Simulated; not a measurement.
# W2C (010): surface energy and levels

This session takes W2C and sets out to cut the (010) surface, relax it and get its surface energy and levels.

Program: an electronic-structure code. Level of theory: DFT PBE, scalar-relativistic, plane waves, PAW. These are calculated values, not measurements.

1 further run of the same task is left out (set aside as unsound or not needed).

## 1. The system as given

It takes space group Pbcn (No. 60, orthorhombic). Conventional cell: a = 4.747 Å, b = 6.096 Å, c = 5.227 Å, α = 90.00°, β = 90.00°, γ = 90.00°. Around W (site symmetry 1) lie 3 C at 2.11 to 2.13 Å. C (site symmetry 2) has 6 W at 2.11 to 2.13 Å as nearest neighbours.

Coordinates:

```cif
data_structure
_symmetry_space_group_name_H-M 'P 1'
_symmetry_Int_Tables_number 1
_cell_length_a 4.7466
_cell_length_b 6.0957
_cell_length_c 5.2275
_cell_angle_alpha 90.000
_cell_angle_beta 90.000
_cell_angle_gamma 90.000
_cell_volume 151.25
loop_
_atom_site_label
_atom_site_type_symbol
_atom_site_fract_x
_atom_site_fract_y
_atom_site_fract_z
_atom_site_occupancy
W1 W 0.24453 0.12336 0.08104 1
W2 W 0.74453 0.37664 0.91896 1
W3 W 0.25547 0.37664 0.58104 1
W4 W 0.75547 0.12336 0.41896 1
W5 W 0.24453 0.87664 0.58104 1
W6 W 0.74453 0.62336 0.41896 1
W7 W 0.25547 0.62336 0.08104 1
W8 W 0.75547 0.87664 0.91896 1
C1 C 0.50000 0.12175 0.75000 1
C2 C 0.00000 0.37825 0.25000 1
C3 C 0.50000 0.87825 0.25000 1
C4 C 0.00000 0.62175 0.75000 1
```

It goes back to an entry of the Materials Project, which need not be the stable form.

It is the result of an earlier relaxation at this level (volume 12.60 Å³/atom; gap on the mesh: none (metal)).

Bulk energy on matching settings, from an earlier run: -7006.8942 eV/atom.

## 2. Cutting the (010) slab

Miller indices refer to the conventional cell of the relaxed bulk, Pbcn (No. 60): a = 4.747 Å, b = 6.096 Å, c = 5.227 Å, α = 90.00°, β = 90.00°, γ = 90.00°.

Cut from the relaxed bulk: a (010) slab, 6.1 Å thick as cut, with 15 Å of vacuum; its outer planes are W2C (top) and W2C (bottom).

The slab as cut. Its planes from the bottom up:

| plane | atoms per cell | height over the lowest (Å) |
| --- | --- | --- |
| 1 | W2C | 0.00 |
| 2 | W2C | 1.55 |
| 3 | W2C | 3.05 |
| 4 | W2C | 4.60 |
| 5 | W2C | 6.10 |

## 3. The slab as cut, atoms at the bulk's places

The cell repeats along c, and a dipole correction in the vacuum removes the field between the copies.

File input.yaml:

```yaml
crystal:
  lattice:
    - [4.7465734074, 0.0, 0.0]
    - [0.0, 5.2274828754, 0.0]
    - [0.0, 0.0, 21.1055243223]
  atoms:
    - { symbol: C, position: [0.5, 0.75, 0.3553571987] }
    - { symbol: W, position: [0.7554717509, 0.081036378, 0.3558230872] }
    - { symbol: W, position: [0.2445282491, 0.418963622, 0.3558230872] }
    - { symbol: W, position: [0.2554717509, 0.918963622, 0.4289762704] }
    - { symbol: W, position: [0.7445282491, 0.581036378, 0.4289762704] }
    - { symbol: C, position: [0.0, 0.25, 0.4294421589] }
    - { symbol: C, position: [0.0, 0.75, 0.4997670557] }
    - { symbol: W, position: [0.2554717509, 0.418963622, 0.5002329443] }
    - { symbol: W, position: [0.7445282491, 0.081036378, 0.5002329443] }
    - { symbol: W, position: [0.7554717509, 0.581036378, 0.5733861275] }
    - { symbol: W, position: [0.2445282491, 0.918963622, 0.5733861275] }
    - { symbol: C, position: [0.5, 0.25, 0.573852016] }
    - { symbol: C, position: [0.5, 0.75, 0.6441769128] }
    - { symbol: W, position: [0.7554717509, 0.081036378, 0.6446428013] }
    - { symbol: W, position: [0.2445282491, 0.418963622, 0.6446428013] }
basis:
  ecutwfc: 420
kpoints:
  mp_grid: { grid: [7, 7, 1] }
hamiltonian:
  xc: pbe
scf:
  occupations: { method: gaussian, width: 0.1 }
output:
  forces: true
  stress: true
  eigenvalues: true
  write_density: true
  write_potential: true
  elf: true
  volumetric_format: npy
efield:
  axis: 3
  dipole_correction: true
```

Run with:

```
$ dft run input.yaml --threads 2 --pin off --max-ram 5120MiB --backend cpu --events-out ev --progress --plain --runs-dir out
```

The log of the run:

```text
Warning: RAYON_NUM_THREADS=2 ignored (pool sized by the plan → 2); use --threads N
Engine: dft, aarch64-unknown-linux-gnu
Pseudopotentials: kind: paw
Pseudopotential: C, paw, valence charge 4, recommended cutoff 420 eV (normal), C.paw
Pseudopotential: W, paw, valence charge 14, recommended cutoff 420 eV (normal), W.paw
Functional definition: PBE
  parameter kappa = 0.804
  parameter beta = 0.06672455060314922
  exchange = pbe_x(kappa = kappa, mu = beta*pi^2/3)
  correlation = pbe_c(beta = beta)
Crystal: 15 atoms, lattice volume = 523.684 Å³
Basis set: ecut = 420 eV, 10241 PW (Γ), exchange–correlation on 64×72×288 points (8 copies of the dense FFT grid, shifted against one another)
Bands: 96, of which v1, the nominal top of the filled ones, is band 80 counted from 1 (79 counted from 0)
Symmetry: 2 space group operations
Space group: P2 (ITA 3), of the structure as read, at distance tolerance 8.1e-5 Å
k-points: 25 of 49
Non-local potential: C, projectors of the file, l = 0: 2, l = 1: 2, l = 2: 1
Non-local potential: W, projectors of the file, l = 0: 3, l = 1: 2, l = 2: 2, l = 3: 1
PAW form: soft (Blöchl's): semilocal exchange-correlation on the pseudo side does not see the compensation charge
PAW one-centre angular grid: C, 110 points (default); XC on 64 Gauss nodes
PAW one-centre angular grid: W, 590 points (default); XC on 64 Gauss nodes
Initial density: superposition of atomic densities (neutral atoms: chi_scale 0, normalization atom), corrected by the library's trained network
Initial wavefunctions: pseudopotential atomic-orbital guess
Functional: x = pbe(κ = 0.804, μ = 0.2195149727645171), c = pbe(β = 0.06672455060314922)
SCF iter   1: F=—  HF=-105091.506957 eV  |F-HF|=—  |Δ(HF+E_count)|=         —  Δρ=5.67e-3  dr2=2.72e-1  ethr=1.77e-3  p=-0.011 e·Å  D=-3.67e-3 V/Å  ΔV_dip=0.08 eV  dr2_dipole=5.60e-6  V_vac-E_F(+/−)=4.59/4.51 eV  ⟨swp⟩=9.1  Hψ=11824  notcnv=0
efield: sawtooth ramp at fractional position 0.9500 (placed from the atoms, in the widest stretch of the axis that holds none; the zero of the levels goes with the place), width 0.1000; the density the first Hamiltonian is built on has a dipole p = -0.011 e·Å; the dipole correction subtracts the counter field D = -3.67e-3 V/Å, which shifts the + side's vacuum level by +0.08 eV against the − side's; the planar-averaged density in the ramp window peaks in size at 2.3e-5 e/Å³
preconditioner: auto → LDOS  [metal: Δε(μ)=0.014 eV  Ē_g=5.850 eV  σ=0.100 eV  W_gap=0.08  n_scr=102 (ndim 8)  ℏωp=14.5 eV  f_vac=0.541  D(μ)=12.32/eV (n_scr^D=84)  β→1.0]
SCF iter   2: F=—  HF=-105091.501288 eV  |F-HF|=—  |Δ(HF+E_count)|=   5.67e-3  Δρ=3.18e-3  dr2=8.53e-2  ethr=1.70e-4  p=-0.012 e·Å  D=-4.03e-3 V/Å  ΔV_dip=0.09 eV  dr2_dipole=1.20e-3  V_vac-E_F(+/−)=4.52/4.44 eV  ⟨swp⟩=2.0  Hψ=4003  notcnv=0  defer=160
SCF iter   3: F=—  HF=-105091.491168 eV  |F-HF|=—  |Δ(HF+E_count)|=   1.01e-2  Δρ=9.94e-4  dr2=1.24e-2  ethr=5.33e-5  p=-0.007 e·Å  D=-2.26e-3 V/Å  ΔV_dip=0.05 eV  dr2_dipole=1.10e-3  V_vac-E_F(+/−)=4.50/4.45 eV  ⟨swp⟩=2.3  Hψ=3254  notcnv=0  defer=160
SCF iter   4: F=—  HF=-105091.490019 eV  |F-HF|=—  |Δ(HF+E_count)|=   1.15e-3  Δρ=2.65e-4  dr2=7.35e-4  ethr=7.77e-6  p=-0.006 e·Å  D=-1.97e-3 V/Å  ΔV_dip=0.04 eV  dr2_dipole=4.28e-6  V_vac-E_F(+/−)=4.49/4.45 eV  ⟨swp⟩=2.5  Hψ=3075  notcnv=0  defer=160
SCF iter   5: F=—  HF=-105091.490031 eV  |F-HF|=—  |Δ(HF+E_count)|=   1.13e-5  Δρ=9.35e-5  dr2=7.63e-5  ethr=4.59e-7  p=-0.005 e·Å  D=-1.63e-3 V/Å  ΔV_dip=0.03 eV  dr2_dipole=1.73e-6  V_vac-E_F(+/−)=4.48/4.45 eV  ⟨swp⟩=3.8  Hψ=4921  notcnv=0  defer=160
SCF iter   6: F=—  HF=-105091.490496 eV  |F-HF|=—  |Δ(HF+E_count)|=   4.66e-4  Δρ=3.71e-5  dr2=2.36e-5  ethr=4.77e-8  p=-0.004 e·Å  D=-1.49e-3 V/Å  ΔV_dip=0.03 eV  dr2_dipole=2.87e-6  V_vac-E_F(+/−)=4.48/4.45 eV  ⟨swp⟩=2.3  Hψ=3758  notcnv=0  defer=29
SCF iter   7: F=—  HF=-105091.490499 eV  |F-HF|=—  |Δ(HF+E_count)|=   2.78e-6  Δρ=1.55e-5  dr2=4.76e-6  ethr=1.48e-8  p=-0.004 e·Å  D=-1.43e-3 V/Å  ΔV_dip=0.03 eV  dr2_dipole=9.13e-7  V_vac-E_F(+/−)=4.48/4.45 eV  ⟨swp⟩=2.0  Hψ=2843  notcnv=0  defer=29
SCF iter   8: F=—  HF=-105091.490500 eV  |F-HF|=—  |Δ(HF+E_count)|=   5.71e-7  Δρ=4.91e-6  dr2=5.09e-7  ethr=2.97e-9  p=-0.004 e·Å  D=-1.40e-3 V/Å  ΔV_dip=0.03 eV  dr2_dipole=9.04e-8  V_vac-E_F(+/−)=4.48/4.45 eV  ⟨swp⟩=2.1  Hψ=2916  notcnv=0  defer=29
SCF iter   9: F=-105091.490500 eV  HF=-105091.490500 eV  |F-HF|=1.72e-8  |Δ(HF+E_count)|=   8.78e-8  Δρ=1.35e-6  dr2=2.87e-8  ethr=6.25e-11  p=-0.004 e·Å  D=-1.39e-3 V/Å  ΔV_dip=0.03 eV  dr2_dipole=3.73e-9  V_vac-E_F(+/−)=4.48/4.45 eV  ⟨swp⟩=21.5  Hψ=22517  notcnv=0
SCF 1 converged in 9 iterations: F = -105091.490500 eV  dr2 = 2.87e-8
WARN: The output density's exchange-correlation potential varies sharply where the density is thin. Do not read a vacuum level from v_tot or v_xc, or from such a field of the output density. On a cell that repeats whose density bears no net charge and no dipole along the vacuum's axis use v_es (v_loc + v_h of the components); under efield.dipole_correction with no amplitude use v_es + v_field, which holds any external_charges[].barrier, or the levels of the report's work_function block, which leave it out; under a non-zero efield.amplitude the vacuum is tilted and has no level; on a cell that repeats and bears such a dipole with no correction it is tilted too, and efield.dipole_correction with no amplitude gives each side of its ramp a level where efield: is served; in a cell that repeats whose density bears a net charge (total_charge, or a fill off its count) it is curved and has none; of a slab under crystal.periodic whose density bears no net charge use v_es, which has a level on each side, short of where the two are joined; of another it falls or rises all the way out and has none; of a slab beside external_charges read slab_vacuum_level instead, which it has where they leave it neutral. The grid or the basis barely resolves most such structure, and the values can differ between equally converged runs; as a rule a tighter scf.convergence.dr2_threshold does not remove it. Where the density itself ripples (under the LDA too) a higher basis.ecutwfc lessens it. The files hold the spikes' plane waves up to the density's cutoff. Files: v_tot_of_output_density and the like, and their columns of v_z.tsv (output.write_potential); v_xc_of_output_density and the like, and their columns of v_comp_z.tsv (output.write_potential_components). Measured: with its Gaussian average of σ = 0.25 Å subtracted twice, the exchange-correlation potential is over 0.1 eV at 147 of the grid points where the equally averaged density (valence and model cores) is under 1e-3 e/Å³, and 0.250 eV at the most among them, at an averaged density of 6.7e-8 e/Å³. See output.write_potential in the manual, Limitations
SCF converged after 9 iterations
Free energy (F): -105091.490500 eV
Harris-Foulkes:  -105091.490500 eV  (|F-HF|=1.72e-8)
Internal energy: -105091.425301 eV  (E = F + TS)
E sigma→0 (E₀):  -105091.457900 eV
Entropy (-TS):   -0.065199 eV (-4.347 meV/atom)
Fermi energy:    4.852642 eV
Dipole field:    D = -0.001445 V/Å  (p = -0.004182 e·Å, saw-weighted, corrected)
Work function:   Φ+ = 4.4762 eV   Φ− = 4.4458 eV
Levels:          The Fermi level and band energies are counted from a zero that moves with the ramp; work functions are not
--- Per-component energies (eV) ---
  E_band       = -3395.152498
  E_kinetic    = 4918.908143
  E_local      = -141758.749111  (includes V_loc(G=0)·N_el)
  E_nonlocal   = 140.028545
  E_hartree    = 68625.346652
  E_xc         = -2894.854966
  E_vxc        = -2665.850203  (∫ρ·V_xc dr)
  E_paw        = -86118.140842  (= ΣΔE_a)
  E_vpaw       = -1280.195185  (= ΣTr[D̂ρ^β])
  E_aug_tail   = -0.000618  (compensation charges beyond the density's cutoff)
  E_efield     = 0.000003  (sawtooth field / dipole correction)
  E_vefield    = 0.002937  (∫n·V_field dr)
  E_ewald      = 51996.036893
  E_smearing   = -0.065199  (= −TS)
  E_closure    = 0.000000  (closes the sum)
  Σ components = -105091.490500   (vs F -105091.490500, Δ=0.00e0)
--- Forces (eV/Å), atoms counted from 1 ---
  atom   1  C      0.00000000    -0.00000000    -0.73296463
  atom   2  W     -1.65379898    -0.37578694     1.88743249
  atom   3  W      1.65379898     0.37578694     1.88743249
  atom   4  W     -0.05894210     0.25750344    -0.60460832
  atom   5  W      0.05894210    -0.25750344    -0.60460832
  atom   6  C      0.00000000    -0.00000000    -0.87520019
  atom   7  C     -0.00000000     0.00000000     0.21728878
  atom   8  W      0.18555889    -0.09236256    -0.25516173
  atom   9  W     -0.18555889     0.09236256    -0.25516173
  atom  10  W      0.46691078    -0.06415989     0.85671260
  atom  11  W     -0.46691078     0.06415989     0.85671260
  atom  12  C     -0.00000000     0.00000000     1.33210682
  atom  13  C     -0.00000000     0.00000000     1.13529172
  atom  14  W     -0.46381964    -0.53260765    -2.42257482
  atom  15  W      0.46381964     0.53260765    -2.42257482
  max |Σ_I F_I| component: 1.23e-4 eV/Å
--- Stress (GPa, compression-positive) ---
       -5.520172      -1.918052      -0.000000
       -1.918052      -4.706841       0.000000
       -0.000000       0.000000      -3.899623
  P = ⅓ Tr σ = -4.7089 GPa (-47.089 kbar)
--- Band table (eV; the first three rows and the last of 25) ---
  k-point 0: bands = ["-69.6353", "-69.6015", "-69.5510", "-69.5467", "-69.5305", "-69.5149", "-69.5063", "-69.4984", "-69.4207", "-69.4014", "-34.3906", "-34.2123", "-34.0958", "-34.0925", "-34.0627", "-34.0231", "-33.9922", "-33.9451", "-33.9358", "-33.8847", "-33.8822", "-33.8504", "-33.8410", "-33.8083", "-33.8012", "-33.7673", "-33.7493", "-33.7485", "-33.6861", "-33.6777", "-33.6284", "-33.6101", "-33.5971", "-33.5657", "-33.5160", "-33.5065", "-33.5018", "-33.4489", "-33.3965", "-33.3560", "-9.1886", "-7.8839", "-7.2871", "-6.2059", "-5.7361", "-2.8080", "-2.6156", "-2.1400", "-1.7475", "-1.2656", "-1.0435", "-0.8520", "-0.7119", "-0.5215", "-0.2985", "0.2836", "0.5564", "0.7456", "0.8078", "0.9132", "0.9612", "1.2306", "1.2438", "1.5412", "1.9406", "2.0565", "2.1547", "2.4719", "2.4898", "2.7926", "3.0499", "3.1012", "3.7171", "3.7561", "3.8526", "4.1365", "4.1943", "4.4151", "4.5148", "4.7355", "4.7719", "4.9892", "5.1005", "5.4268", "5.5331", "5.7314", "5.9252", "6.0362", "6.1696", "6.5005", "6.5042", "6.7320", "6.7709", "7.1452", "7.1938", "7.3576"]
  k-point 1: bands = ["-69.6341", "-69.6022", "-69.5504", "-69.5464", "-69.5304", "-69.5174", "-69.5058", "-69.4977", "-69.4210", "-69.4012", "-34.3803", "-34.1992", "-34.1304", "-34.0814", "-34.0510", "-34.0333", "-33.9909", "-33.9585", "-33.9310", "-33.8933", "-33.8611", "-33.8564", "-33.8329", "-33.8100", "-33.7966", "-33.7705", "-33.7556", "-33.7477", "-33.6947", "-33.6676", "-33.6355", "-33.6121", "-33.5929", "-33.5535", "-33.5279", "-33.5077", "-33.4980", "-33.4446", "-33.4005", "-33.3592", "-9.0922", "-7.8345", "-7.3612", "-6.1996", "-5.7719", "-2.7771", "-2.5220", "-2.2476", "-1.9751", "-1.3714", "-1.0205", "-0.9992", "-0.5273", "-0.3361", "-0.2356", "0.3442", "0.4241", "0.6431", "0.6968", "0.8807", "0.9831", "1.1975", "1.3506", "1.5323", "1.9296", "1.9348", "2.2020", "2.2514", "2.5919", "2.8047", "2.9744", "3.1002", "3.5958", "3.6949", "3.7833", "4.2095", "4.2285", "4.4604", "4.6649", "4.8573", "4.8981", "5.0592", "5.1352", "5.4011", "5.5122", "5.6220", "5.8863", "6.2440", "6.2792", "6.4332", "6.5577", "6.7483", "6.8675", "7.1394", "7.2152", "7.4967"]
  k-point 2: bands = ["-69.6310", "-69.6043", "-69.5501", "-69.5442", "-69.5301", "-69.5228", "-69.5051", "-69.4965", "-69.4216", "-69.4009", "-34.3535", "-34.1954", "-34.1338", "-34.0840", "-34.0583", "-34.0362", "-34.0060", "-33.9803", "-33.9009", "-33.8956", "-33.8669", "-33.8537", "-33.8242", "-33.8117", "-33.7860", "-33.7738", "-33.7605", "-33.7290", "-33.7052", "-33.6835", "-33.6478", "-33.6173", "-33.5891", "-33.5412", "-33.5263", "-33.5099", "-33.4919", "-33.4352", "-33.4119", "-33.3672", "-8.8218", "-7.7363", "-7.5626", "-6.1914", "-5.8570", "-2.7724", "-2.4154", "-2.3853", "-2.1261", "-1.5524", "-1.3845", "-0.8319", "-0.4508", "-0.1565", "0.0259", "0.2185", "0.4655", "0.4985", "0.6636", "0.7701", "0.9093", "1.1444", "1.3478", "1.5286", "1.7668", "1.8780", "2.0383", "2.3270", "2.4448", "2.7327", "2.8375", "2.9816", "3.2930", "3.6811", "3.8216", "4.3815", "4.5790", "4.6011", "4.8134", "4.9038", "5.0404", "5.0918", "5.2572", "5.3877", "5.5684", "5.7992", "6.0005", "6.2719", "6.3275", "6.4527", "6.7289", "6.8248", "6.9179", "7.2645", "7.3199", "7.5084"]
  k-point 24: bands = ["-69.6188", "-69.6104", "-69.5439", "-69.5390", "-69.5333", "-69.5237", "-69.5080", "-69.5057", "-69.4151", "-69.4089", "-34.3279", "-34.2499", "-34.1993", "-34.1467", "-34.0694", "-34.0388", "-34.0137", "-33.9831", "-33.9402", "-33.9180", "-33.8745", "-33.8364", "-33.8057", "-33.7721", "-33.7497", "-33.7273", "-33.7084", "-33.6979", "-33.6767", "-33.6548", "-33.6312", "-33.5920", "-33.5736", "-33.5646", "-33.5478", "-33.5262", "-33.4839", "-33.4532", "-33.4115", "-33.4006", "-8.3448", "-7.9487", "-7.6090", "-6.2474", "-6.1158", "-2.7483", "-2.3840", "-2.1528", "-1.9182", "-1.4771", "-1.1723", "-1.1043", "-0.6616", "-0.5130", "-0.0127", "0.0462", "0.5645", "0.7939", "0.8797", "1.1140", "1.3453", "1.5271", "1.5860", "1.8825", "2.1051", "2.1796", "2.2304", "2.5259", "2.5687", "2.8672", "3.0450", "3.0872", "3.3020", "3.5300", "3.7276", "3.9356", "4.1356", "4.4778", "4.6325", "4.6965", "4.7631", "4.9351", "5.2446", "5.3646", "5.5464", "5.6518", "5.7022", "5.9793", "6.0538", "6.3465", "6.4428", "6.4766", "6.5442", "6.7409", "6.9742", "7.2439"]
```

Run time: 1.8 min. Hardware: 2 threads of Arm Neoverse V1, shared host; peak memory 1.3 GiB.

This gives work function 4.48 eV (top face), 4.45 eV (bottom face).

Density in a lattice plane of the grid's cell (edges 4.75 and 5.23 Å, at 0.355 of the third edge), which holds C and W.

Values in e/Å³, 12 rows by 10 columns:
```
0.18 0.13 0.13 0.20 0.41 0.66 0.78 1.19 1.17 0.44
0.12 0.11 0.14 0.34 0.94 1.52 1.16 0.52 0.27 0.17
0.10 0.11 0.18 0.47 1.37 1.67 1.37 0.47 0.18 0.11
0.11 0.16 0.27 0.51 1.17 1.56 0.95 0.34 0.14 0.11
0.18 0.45 1.18 1.20 0.78 0.66 0.40 0.20 0.13 0.13
0.29 1.74 4.66 4.45 1.45 0.35 0.21 0.14 0.13 0.16
0.37 2.72 4.81 5.01 2.24 0.32 0.19 0.16 0.16 0.20
0.36 1.63 4.73 4.45 1.36 0.33 0.25 0.24 0.23 0.25
0.34 0.46 1.02 0.99 0.46 0.32 0.46 1.00 1.03 0.47
0.36 0.25 0.24 0.25 0.25 0.32 1.37 4.30 4.55 1.63
0.37 0.20 0.16 0.16 0.19 0.31 2.25 5.01 4.80 2.72
0.29 0.16 0.13 0.14 0.20 0.34 1.44 4.61 4.86 1.74
```
Columns run along the first of these edges and rows up along the second, over one cell in 10 and 12 even steps from the bottom left corner. Atoms in the plane (fractional): C at (0.50, 0.75), W at (0.76, 0.08), W at (0.24, 0.42).

ELF in the same plane.

Values, 12 rows by 10 columns:
```
0.29 0.31 0.18 0.30 0.62 0.71 0.44 0.36 0.42 0.26
0.30 0.25 0.25 0.57 0.72 0.60 0.78 0.52 0.26 0.25
0.30 0.28 0.37 0.70 0.63 0.05 0.63 0.70 0.37 0.28
0.30 0.25 0.25 0.53 0.80 0.64 0.73 0.57 0.24 0.24
0.29 0.26 0.41 0.35 0.45 0.71 0.62 0.31 0.18 0.31
0.25 0.55 0.65 0.65 0.41 0.28 0.35 0.24 0.28 0.41
0.22 0.61 0.24 0.34 0.56 0.20 0.38 0.36 0.39 0.44
0.28 0.48 0.71 0.70 0.47 0.36 0.48 0.29 0.22 0.35
0.35 0.22 0.36 0.39 0.35 0.53 0.36 0.38 0.35 0.22
0.28 0.35 0.23 0.29 0.47 0.37 0.46 0.67 0.68 0.47
0.22 0.44 0.39 0.36 0.38 0.20 0.57 0.34 0.24 0.61
0.25 0.42 0.28 0.23 0.34 0.27 0.41 0.68 0.69 0.56
```
Columns run along the first of these edges and rows up along the second, over one cell in 10 and 12 even steps from the bottom left corner. Atoms in the plane (fractional): C at (0.50, 0.75), W at (0.76, 0.08), W at (0.24, 0.42).

Both are smooth fields of the valence electrons: close to the nuclei they are not physical.

The highest ELF values outside the cores: 0.86 beside C, off the lines to its neighbours, 0.8 Å from C; 0.83 outside the outer layer, 2.0 Å from W; 0.78 on the C–W line, 0.7 Å from C.

(Part 1 of 2 ends here.)
